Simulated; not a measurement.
# TaSe2 (R3m): further runs, part 2 of 2

Earlier steps stand in the parts before.

### Step 3. Band structure, RPBE

input.yaml

```yaml
crystal:
  lattice:
    - [1.7359040624, 1.0022246777, 6.73926787]
    - [-1.7359040624, 1.0022246777, 6.73926787]
    - [0.0, -2.0044493554, 6.73926787]
  atoms:
    - { symbol: Ta, position: [0.99993793, 0.99993793, 0.99993793] }
    - { symbol: Se, position: [0.58417106, 0.58417106, 0.58417106] }
    - { symbol: Se, position: [0.74889101, 0.74889101, 0.74889101] }
hamiltonian:
  xc: rpbe
  pseudopotentials: { kind: paw }
kpoints:
  mp_grid: { grid: [9, 9, 9] }
  band_path:
    path:
      - [[0.0, 0.0, 0.0], [0.5, 0.0, 0.0], [0.5, 0.1814106044, -0.1814106044]]
      - [[0.8185893956, 0.5, 0.1814106044], [0.5, 0.5, 0.5], [0.0, 0.0, 0.0], [0.3407053022, 0.0, -0.3407053022]]
      - [[0.6592946978, 0.3407053022, 0.0], [0.5, 0.5, 0.0], [0.6592946978, 0.6592946978, 0.1814106044], [0.5, 0.5, 0.5]]
      - [[0.5, 0.0, 0.0], [0.8185893956, 0.3407053022, 0.3407053022]]
    npoints: 14
scf:
  occupations: { method: fermi_dirac, width: 0.05 }
  n_extra_bands: 7
output:
  forces: true
  stress: true
  eigenvalues: true
  fatbands: false
  write_density: true
  write_potential: true
  elf: true
  volumetric_format: npy
```

Potentials or basis: built-in PAW.

Run with:

```bash
> dft run input.yaml --threads 2 --pin off --max-ram 5632MiB --backend cpu --events-out ev --progress --plain --runs-dir out
```

Standard output:

```text
Warning: RAYON_NUM_THREADS=2 ignored (pool sized by the plan → 2); use --threads N
basis.fft_grid_basis auto: the FFT boxes are laid along the combinations [[1, -1, 0], [0, 1, 0], [0, -1, 1]] of the cell's own vectors, 3.472, 7.031 and 3.472 Å long. The dense box has 24×48×24 points. Along the cell's own vectors, as sized, it would have 48×48×48, 4.00 times as many. Of the 6 symmetry operations that the crystal satisfies within crystal.symmetry.tolerance (time reversal apart; of a slab, those that keep its plane) the dense box along the cell's own vectors carries 6, and the one as laid loses 4 of those. basis.fft_grid_basis: typed keeps the cell's own vectors: state it where this run's energies or levels are differenced outside the engine with another run's, or held beside a run that keeps those vectors. Those combinations have planes normal to reciprocal vector 3, as the cell's own vectors have. Each planar average written beside output.write_density, output.write_potential has a row for each plane of the box: 24. The volumetric files lie along those combinations, not along the cell's own vectors: a cube or XSF file states them, and fields.json those of NumPy files.
scf.n_extra_bands = 7 over 23 filled bands (N_el = 45.0): the run solves 30 bands
Engine: dft, aarch64-unknown-linux-gnu
Pseudopotentials: kind: paw
Pseudopotential: Ta, paw, valence charge 13, recommended cutoff 420 eV (normal), Ta.paw
Pseudopotential: Se, paw, valence charge 16, recommended cutoff 420 eV (normal), Se.paw
Functional definition: RPBE
  parameter kappa = 0.804
  parameter beta = 0.06672455060314922
  exchange = rpbe_x(kappa = kappa, mu = beta*pi^2/3)
  correlation = pbe_c(beta = beta)
Crystal: 3 atoms, lattice volume = 70.348 Å³
Basis set: ecut = 420 eV, 1373 PW (Γ), FFT grids on a1−a2, a2, −a2+a3, exchange–correlation on 48×96×48 points (8 copies of the dense FFT grid, shifted against one another)
Bands: 30, of which v1, the nominal top of the filled ones, is band 23 counted from 1 (22 counted from 0)
Symmetry: 6 space group operations
Space group: R3m (ITA 160), of the structure as read, at distance tolerance 4.1e-5 Å
k-points: 85 of 729 (time reversal used)
Non-local potential: Ta, projectors of the file, l = 0: 3, l = 1: 2, l = 2: 2, l = 3: 1
Non-local potential: Se, projectors of the file, l = 0: 2, l = 1: 2, l = 2: 3, l = 3: 1
PAW form: soft (Blöchl's): semilocal exchange-correlation on the pseudo side does not see the compensation charge
PAW frozen core: Ta, regenerated for the run's functional, and the local potential with it (the file was generated under x = pbe(κ = 0.804, μ = 0.2195149727645171), c = pbe(β = 0.06672455060314922))
PAW frozen core: Se, regenerated for the run's functional, and the local potential with it (the file was generated under x = pbe(κ = 0.804, μ = 0.2195149727645171), c = pbe(β = 0.06672455060314922))
PAW one-centre angular grid: Ta, 590 points (default); XC on 64 Gauss nodes
PAW one-centre angular grid: Se, 590 points (default); XC on 64 Gauss nodes
Initial density: superposition of atomic densities (neutral atoms: chi_scale 0, normalization atom), corrected by the library's trained network
Initial wavefunctions: pseudopotential atomic-orbital guess
Functional: x = rpbe, c = pbe(β = 0.06672455060314922)
SCF iter   1: F=—  HF=-20897.452470 eV  |F-HF|=—  |Δ(HF+E_count)|=         —  Δρ=4.05e-3  dr2=1.37e-2  ethr=1.77e-3  ⟨swp⟩=6.1  Hψ=11104  notcnv=0  defer=1
preconditioner: auto → LDOS  [metal: Δε(μ)=0.017 eV  Ē_g=10.016 eV  σ=0.050 eV  W_gap=0.09  n_scr=22 (ndim 8)  ℏωp=18.3 eV  f_vac=0.103  D(μ)=2.70/eV (n_scr^D=28)  β→1.0]
SCF iter   2: F=—  HF=-20897.460041 eV  |F-HF|=—  |Δ(HF+E_count)|=   7.57e-3  Δρ=1.24e-3  dr2=8.22e-4  ethr=3.04e-5  ⟨swp⟩=2.6  Hψ=5016  notcnv=0  defer=198
SCF iter   3: F=—  HF=-20897.460167 eV  |F-HF|=—  |Δ(HF+E_count)|=   1.26e-4  Δρ=6.54e-4  dr2=8.94e-4  ethr=1.83e-6  ⟨swp⟩=2.0  Hψ=4192  notcnv=0  defer=198
SCF iter   4: F=—  HF=-20897.459975 eV  |F-HF|=—  |Δ(HF+E_count)|=   1.92e-4  Δρ=1.83e-4  dr2=2.44e-5  ethr=1.83e-6  ⟨swp⟩=2.0  Hψ=4182  notcnv=0  defer=198
SCF iter   5: F=—  HF=-20897.459980 eV  |F-HF|=—  |Δ(HF+E_count)|=   5.24e-6  Δρ=3.79e-5  dr2=1.09e-6  ethr=5.42e-8  ⟨swp⟩=3.0  Hψ=4306  notcnv=0  defer=198
SCF iter   6: F=—  HF=-20897.459979 eV  |F-HF|=—  |Δ(HF+E_count)|=   4.26e-7  Δρ=1.20e-5  dr2=1.34e-7  ethr=2.42e-9  ⟨swp⟩=2.0  Hψ=4188  notcnv=0  defer=198
SCF iter   7: F=-20897.459979 eV  HF=-20897.459979 eV  |F-HF|=9.04e-9  |Δ(HF+E_count)|=   5.81e-8  Δρ=4.77e-6  dr2=1.19e-8  ethr=2.22e-10  ⟨swp⟩=13.7  Hψ=16666  notcnv=0
SCF 1 converged in 7 iterations: F = -20897.459979 eV  dr2 = 1.19e-8
NSCF: frozen V_eff on 130 k-points
SCF converged after 7 iterations
Free energy (F): -20897.459979 eV
Harris-Foulkes:  -20897.459979 eV  (|F-HF|=9.04e-9)
Internal energy: -20897.438283 eV  (E = F + TS)
E sigma→0 (E₀):  -20897.449131 eV
Entropy (-TS):   -0.021697 eV (-7.232 meV/atom)
Fermi energy:    10.225881 eV
--- Per-component energies (eV) ---
  E_band       = -912.909906
  E_kinetic    = 603.170483
  E_local      = -6040.729895  (includes V_loc(G=0)·N_el)
  E_nonlocal   = -1181.760676
  E_hartree    = 2888.507490
  E_xc         = -428.093958
  E_vxc        = -400.851057  (∫ρ·V_xc dr)
  E_paw        = -12241.989413  (= ΣΔE_a)
  E_vpaw       = 330.247314  (= ΣTr[D̂ρ^β])
  E_aug_tail   = -0.000993  (compensation charges beyond the density's cutoff)
  E_ewald      = -4495.964298
  E_core_change = -0.577025  (= ΣΔE_core)
  E_smearing   = -0.021697  (= −TS)
  E_closure    = -0.000000  (closes the sum)
  Σ components = -20897.459979   (vs F -20897.459979, Δ=0.00e0)
--- Forces (eV/Å), atoms counted from 1 ---
  atom   1  Ta    -0.00000000     0.00000000    -0.01177057
  atom   2  Se    -0.00000000    -0.00000000    -0.21816258
  atom   3  Se     0.00000000     0.00000000     0.22993054
  max |Σ_I F_I| component: 2.61e-6 eV/Å
--- Stress (GPa, compression-positive) ---
        2.597544       0.000000       0.000000
        0.000000       2.597544      -0.000000
        0.000000       0.000000       3.783746
  P = ⅓ Tr σ = 2.9929 GPa (29.929 kbar)
--- Band table (eV; the first three rows and the last of 85) ---
  k-point 0: bands = ["-57.9319", "-36.9267", "-36.9267", "-36.9224", "-36.9224", "-36.9037", "-36.9037", "-36.8997", "-36.8997", "-36.8934", "-36.8891", "-24.4130", "-24.3527", "-24.3527", "-3.8679", "-2.4769", "4.4141", "8.2369", "8.2369", "9.2615", "9.2615", "9.6984", "10.6718", "13.3413", "13.3413", "13.5618", "13.5618", "14.3797", "17.6856", "18.5442"]
  k-point 1: bands = ["-57.9311", "-36.9267", "-36.9265", "-36.9224", "-36.9221", "-36.9038", "-36.9038", "-36.8998", "-36.8998", "-36.8933", "-36.8889", "-24.4083", "-24.3755", "-24.3579", "-3.7166", "-2.4210", "4.6230", "7.6954", "8.3712", "8.6471", "8.9895", "9.7815", "10.6408", "13.0219", "13.2983", "13.4158", "13.6589", "15.2802", "18.5290", "18.8055"]
  k-point 2: bands = ["-57.9289", "-36.9267", "-36.9258", "-36.9223", "-36.9215", "-36.9040", "-36.9039", "-36.9000", "-36.8998", "-36.8930", "-36.8886", "-24.4326", "-24.3963", "-24.3711", "-3.3048", "-2.2700", "5.1640", "6.6080", "7.6410", "8.4382", "8.7093", "9.4631", "10.2783", "12.6830", "13.1898", "13.6780", "14.2505", "16.4708", "18.5800", "19.1305"]
  k-point 84: bands = ["-57.9311", "-36.9267", "-36.9265", "-36.9224", "-36.9221", "-36.9038", "-36.9038", "-36.8998", "-36.8997", "-36.8933", "-36.8890", "-24.4083", "-24.3755", "-24.3579", "-3.5812", "-2.6401", "5.3594", "7.6752", "7.7053", "8.3485", "9.0256", "9.1616", "11.0700", "13.1852", "13.3115", "13.4249", "13.7384", "15.7501", "18.6789", "19.4070"]
```

It took 18 s on 2 threads of Arm Neoverse V1, shared host; peak memory 0.47 GiB.

Results:

| Property | Result |
| --- | --- |
| Free energy | -20897.4600 eV |
| Pressure | 3.0 GPa |
| Largest force | 0.230 eV/Å |
| Band gap on the k mesh | none (metal or under the smearing width) |

Forces in eV/Å, atoms in the order of the input:
```
Ta   0.000  0.000 -0.012
Se   0.000  0.000 -0.218
Se   0.000  0.000  0.230
```

Levels at the corners of the path, in eV from the Fermi level:
```
point  band 18  band 19  band 20  band 21  band 22  band 23  band 24  band 25  band 26  band 27
    Γ    -1.99    -1.99    -0.96    -0.96    -0.53     0.45     3.12     3.12     3.34     3.34
    L    -4.28    -3.75    -2.58    -1.34    -0.93    -0.39     3.11     3.39     4.11     4.68
   B1    -4.56    -3.75    -3.38    -2.78    -1.72     0.65     2.13     3.66     4.21     5.14
    B    -4.56    -3.75    -3.38    -2.78    -1.72     0.65     2.13     3.66     4.21     5.14
    Z    -2.33    -2.01    -2.01    -0.93    -0.93     1.17     3.18     3.18     3.24     3.24
    Γ    -1.99    -1.99    -0.96    -0.96    -0.53     0.45     3.12     3.12     3.34     3.34
    X    -4.57    -3.79    -3.38    -2.75    -1.73     0.67     2.10     3.67     4.19     5.16
    Q    -4.57    -3.79    -3.38    -2.75    -1.73     0.67     2.10     3.67     4.19     5.16
    F    -4.40    -3.49    -2.51    -1.77    -1.08    -0.32     3.08     3.44     3.85     5.04
   P1    -4.35    -3.56    -2.52    -1.68    -1.04    -0.33     3.08     3.45     3.93     4.88
    Z    -2.33    -2.01    -2.01    -0.93    -0.93     1.17     3.18     3.18     3.24     3.24
    L    -4.28    -3.75    -2.58    -1.34    -0.93    -0.39     3.11     3.39     4.11     4.68
    P    -4.35    -3.56    -2.52    -1.68    -1.04    -0.33     3.08     3.45     3.93     4.88
```

Caveat: spin-orbit coupling is left out, which moves the levels of the heavy elements; the PAW data sets come from PBE, with cores solved anew for the run's functional, which leaves a small shift of forces and pressure.
